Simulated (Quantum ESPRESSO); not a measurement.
Input of a Quantum ESPRESSO 7.5 run:

Contents of pw.in:

```
&CONTROL
  calculation = 'scf'
  prefix = 'pwscf'
  outdir = './tmp'
  pseudo_dir = './pseudo'
  tprnfor = .true.
  disk_io = 'low'
/
&SYSTEM
  ibrav = 0
  celldm(1) = 8
  nat = 5
  ntyp = 3
  ecutwfc = 86
  nbnd = 47
  occupations = 'smearing'
  smearing = 'fd'
  degauss = 0.00367493
/
&ELECTRONS
  conv_thr = 5d-09
  electron_maxstep = 150
  mixing_beta = 0.3
  mixing_mode = 'local-TF'
/
ATOMIC_SPECIES
In   114.8180 In.upf
Se    78.9710 Se.upf
Nb    92.9064 Nb.upf
CELL_PARAMETERS alat
  0.8172634717670   0.0000000000000   0.0000000000000
 -0.4086317358716   0.7077709281420   0.0000000000000
  0.0000000000000   0.0000000000000   5.7418312450854
ATOMIC_POSITIONS crystal
In     0.6666666700    0.3333333400    0.3085458569
Se     0.6666666700    0.3333333400    0.4314485039
Nb     0.0000000000    0.0000000000    0.5000000000
Se     0.6666666700    0.3333333400    0.5685514961
In     0.6666666700    0.3333333400    0.6914541431
K_POINTS automatic
9 9 1 0 0 0
```

The input pp_density.in:

```
&INPUTPP
  prefix = 'pwscf'
  outdir = './tmp'
  filplot = 'density.dat'
  plot_num = 0
/
&PLOT
  nfile = 1
  filepp(1) = 'density.dat'
  iflag = 3
  output_format = 6
  fileout = 'density.cube'
/
```

File pp_potential.in:

```
&INPUTPP
  prefix = 'pwscf'
  outdir = './tmp'
  filplot = 'potential.dat'
  plot_num = 11
/
&PLOT
  nfile = 1
  filepp(1) = 'potential.dat'
  iflag = 3
  output_format = 6
  fileout = 'potential.cube'
/
```

Contents of pp_elf.in:

```
&INPUTPP
  prefix = 'pwscf'
  outdir = './tmp'
  filplot = 'elf.dat'
  plot_num = 8
/
&PLOT
  nfile = 1
  filepp(1) = 'elf.dat'
  iflag = 3
  output_format = 6
  fileout = 'elf.cube'
/
```

Potentials or basis: PseudoDojo 0.4.1 SR PBE standard.

Launch:

```bash
$ OMP_NUM_THREADS=1 pw.x -in pw.in > pw.out
$ OMP_NUM_THREADS=1 pp.x -in pp_density.in > pp_density.out
$ OMP_NUM_THREADS=1 pp.x -in pp_potential.in > pp_potential.out
$ OMP_NUM_THREADS=1 pp.x -in pp_elf.in > pp_elf.out
```

Task: Predict the work function of the upper face.

Result: 3.48 eV.

Task: Estimate the work function of the lower face.

Result: 3.48 eV.

Task: Estimate the largest force.

Result: 0.227 eV/Å.

Forces on the atoms (eV/Å):
```
In   0.000  0.000  0.207
Se   0.000  0.000 -0.227
Nb   0.000  0.000  0.000
Se   0.000  0.000  0.227
In   0.000  0.000 -0.207
```

Cost: the Quantum ESPRESSO run behind this took 5.9 min of wall time on one thread of Arm Neoverse V2. The host was shared with other jobs.
